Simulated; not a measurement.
**LaHg: what the smearing changes**

One table from this session's results is given with a row withheld; the runs are named, their logs left out.

Method: DFT, PBE, all-electron LAPW, scalar-relativistic.

## The system as given

It takes space group Pm-3m (No. 221, cubic). Conventional cell: a = 3.837 Å, b = 3.837 Å, c = 3.837 Å, α = 90.00°, β = 90.00°, γ = 90.00°. La (site symmetry m-3m) is surrounded by 8 Hg at 3.32 Å. Hg (site symmetry m-3m) has 8 La at 3.32 Å in its first shell of neighbours.

Coordinates:

```
La Hg
1.0
     3.83700    0.00000    0.00000
     0.00000    3.83700    0.00000
     0.00000    0.00000    3.83700
La Hg
1 1
Direct
  0.50000 0.50000 0.50000
  0.00000 0.00000 0.00000
```

The cell comes from a crystallographic database entry that wasn't checked; take it as a given geometry, which may be far from equilibrium.

Atoms are numbered in the order of the input: La1, Hg2.

Set-up of the first run:

File input.yaml:

```yaml
crystal:
  lattice:
    - [3.837, 0.0, 0.0]
    - [0.0, 3.837, 0.0]
    - [0.0, 0.0, 3.837]
  atoms:
    - { symbol: La, position: [0.5, 0.5, 0.5] }
    - { symbol: Hg, position: [0.0, 0.0, 0.0] }
kpoints:
  mp_grid: { grid: [11, 11, 11] }
scf:
  occupations: { method: fermi_dirac, width: 0.15 }
hamiltonian:
  xc: pbe
  pseudopotentials: { kind: all_electron, lapw: { basis_error: 0.001 } }
output:
  forces: true
  stress: true
  eigenvalues: true
```

Launch:

```
$ dft run input.yaml --threads 1 --pin off --max-ram 2048MiB --backend cpu --events-out ev --progress --plain --runs-dir out
```

Steps of the session up to this table: With Fermi–Dirac smearing of 0.15 eV; With Gaussian smearing of 0.2 eV; With Fermi–Dirac smearing of 0.28 eV; With Fermi–Dirac smearing of 0.01 eV; With tetrahedron filling.

One table of the session follows, with a row left open; its other results are not shown here.

```
                       smearing  energy from the first row (meV/atom)
Fermi–Dirac smearing of 0.15 eV                                  0.00
    Gaussian smearing of 0.2 eV                                  5.01
Fermi–Dirac smearing of 0.28 eV                                 -2.15
Fermi–Dirac smearing of 0.01 eV                                  7.84
            tetrahedron filling                                     ?
```

**Question.** Estimate the row for tetrahedron filling.

The run gave: energy from the first row (meV/atom): 5.94. In the column «energy from the first row (meV/atom)» it lies between Gaussian smearing of 0.2 eV (5.01) and Fermi–Dirac smearing of 0.01 eV (7.84).

Energies are those extrapolated to zero smearing.

Limits of these values: Warnings in the runs' records: band table not solved further, tetrahedron derivatives may miss energy slope.

Timing: 5 timed runs behind this (inputs of 2 atoms) took 23 to 32 s of wall time each (median 23 s), on one thread of Arm Neoverse V1. The hosts were shared, and the program was a development build.
